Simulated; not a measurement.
A plane-wave DFT run (scalar-relativistic PAW potentials unless the input names others): input and command.

```yaml
crystal:
  lattice:
    - [3.6721721675, 0.0, 0.0]
    - [0.0, 3.6721721675, 0.0]
    - [0.0, 0.0, 8.1637383449]
  atoms:
    - { symbol: Zr, position: [0.0, 0.5, 0.2738268472] }
    - { symbol: Zr, position: [0.5, 0.0, 0.7261731528] }
    - { symbol: Ge, position: [0.0, 0.0, 0.0] }
    - { symbol: Ge, position: [0.5, 0.5, 0.0] }
    - { symbol: S, position: [0.0, 0.5, 0.6220005725] }
    - { symbol: S, position: [0.5, 0.0, 0.3779994275] }
basis:
  ecutwfc: 500
kpoints:
  mp_grid: { grid: [10, 9, 7] }
hamiltonian:
  xc: r2scan
scf:
  occupations: { method: gaussian, width: 0.1 }
  max_iter: 50
output:
  forces: true
  eigenvalues: true
  stress: true
```

```bash
dft run input.yaml --threads 2 --pin off --max-ram 5120MiB --backend cpu --events-out ev --progress --plain --runs-dir out
```

Abridged log:
```
Basis set: ecut = 500 eV, 2789 PW (Γ), exchange–correlation on 108×108×240 points (64 copies of the dense FFT grid, shifted against one another)
Bands: 39, of which v1, the nominal top of the filled ones, is band 32 counted from 1 (31 counted from 0)
Symmetry: 8 space group operations
k-points: 120 of 630
SCF iter   1: F=—  HF=-18815.204912 eV  |F-HF|=—  |Δ(HF+E_count)|=         —  Δρ=8.72e-3  dr2=1.19e-1  dr2_τ=3.22e-2  ethr=1.77e-3  ⟨swp⟩=5.7  Hψ=19611  notcnv=0
SCF iter   2: F=—  HF=-18815.324296 eV  |F-HF|=—  |Δ(HF+E_count)|=   1.19e-1  Δρ=4.82e-3  dr2=2.99e-2  dr2_τ=1.25e-3  ethr=1.86e-4  ⟨swp⟩=2.0  Hψ=9362  notcnv=0  defer=166
SCF iter   3: F=—  HF=-18815.324751 eV  |F-HF|=—  |Δ(HF+E_count)|=   4.55e-4  Δρ=1.80e-3  dr2=2.54e-3  dr2_τ=2.78e-4  ethr=4.67e-5  ⟨swp⟩=3.0  Hψ=8517  notcnv=0  defer=166
SCF iter   4: F=—  HF=-18815.325284 eV  |F-HF|=—  |Δ(HF+E_count)|=   5.33e-4  Δρ=6.38e-4  dr2=3.82e-4  dr2_τ=1.69e-5  ethr=3.98e-6  ⟨swp⟩=2.0  Hψ=7401  notcnv=0  defer=166
SCF iter   5: F=—  HF=-18815.325428 eV  |F-HF|=—  |Δ(HF+E_count)|=   1.44e-4  Δρ=1.63e-4  dr2=5.14e-5  dr2_τ=2.14e-6  ethr=5.97e-7  ⟨swp⟩=2.0  Hψ=7842  notcnv=0  defer=166
SCF iter   6: F=—  HF=-18815.325436 eV  |F-HF|=—  |Δ(HF+E_count)|=   7.72e-6  Δρ=5.05e-5  dr2=3.64e-6  dr2_τ=2.72e-7  ethr=8.03e-8  ⟨swp⟩=2.0  Hψ=6283  notcnv=0  defer=166
SCF iter   7: F=—  HF=-18815.325437 eV  |F-HF|=—  |Δ(HF+E_count)|=   1.20e-6  Δρ=1.48e-5  dr2=3.43e-7  dr2_τ=1.09e-8  ethr=5.69e-9  ⟨swp⟩=2.3  Hψ=6950  notcnv=0  defer=166
SCF iter   8: F=-18815.325437 eV  HF=-18815.325437 eV  |F-HF|=1.80e-8  |Δ(HF+E_count)|=   1.29e-7  Δρ=2.98e-6  dr2=3.22e-8  dr2_τ=7.66e-10  ethr=1.56e-10  ⟨swp⟩=9.0  Hψ=20005  notcnv=0
SCF 1 converged in 8 iterations: F = -18815.325437 eV  dr2 = 3.22e-8
SCF converged after 8 iterations
Free energy (F): -18815.325437 eV
Harris-Foulkes:  -18815.325437 eV  (|F-HF|=1.80e-8)
Internal energy: -18815.320634 eV  (E = F + TS)
E sigma→0 (E₀):  -18815.323036 eV
Entropy (-TS):   -0.004802 eV (-0.800 meV/atom)
Fermi energy:    13.076413 eV
--- Forces (eV/Å), atoms counted from 1 ---
  atom   1  Zr     0.00000000     0.00000000    -0.00611539
  atom   2  Zr     0.00000000     0.00000000     0.00611539
  atom   3  Ge     0.00000000     0.00000000    -0.02401540
  atom   4  Ge     0.00000000     0.00000000     0.02401540
  atom   5  S      0.00000000     0.00000000    -0.00548783
  atom   6  S      0.00000000     0.00000000     0.00548783
--- Stress (GPa, compression-positive) ---
       -3.397316       0.000000       0.000000
        0.000000      -3.504545       0.000000
        0.000000       0.000000      -3.636350
  P = ⅓ Tr σ = -3.5127 GPa (-35.127 kbar)
```

What should be changed?

The fault is a mesh that breaks the symmetry (kpoints.mp_grid.grid: [10, 10, 6] → [10, 9, 7], the first being the value of the sound run). Setting it back cures it. The log, from which this was withheld above, says: «Warning: crystal.symmetry: narrowed to the stabiliser of the k-point mesh — unitary ops 16 → 8; excluded 8 operations that carry a point of the 10×9×7 mesh (shift [0, 0, 0]) off the mesh (the run samples exactly the mesh kpoints.mp_grid names, as under crystal.symmetry.detect: false, and its converged state has the mesh's symmetry, not the crystal's; ε∞ …» The run converged all the same, with an energy at zero smearing 1.35 meV/atom below the reference's, pressure -3.51 GPa, largest force 0.024 eV/Å, no gap on the mesh, so convergence alone doesn't show that an input is right. A reference run on usual settings, whose relaxation ended at this geometry, converged, and the end of its own relaxation has pressure -3.51 GPa, largest force 0.000 eV/Å, no gap on the mesh (its cell was held, or driven to that pressure on purpose).

The run took 41 s on 2 threads of Arm Neoverse V1 (shared host), peak memory 0.87 GiB.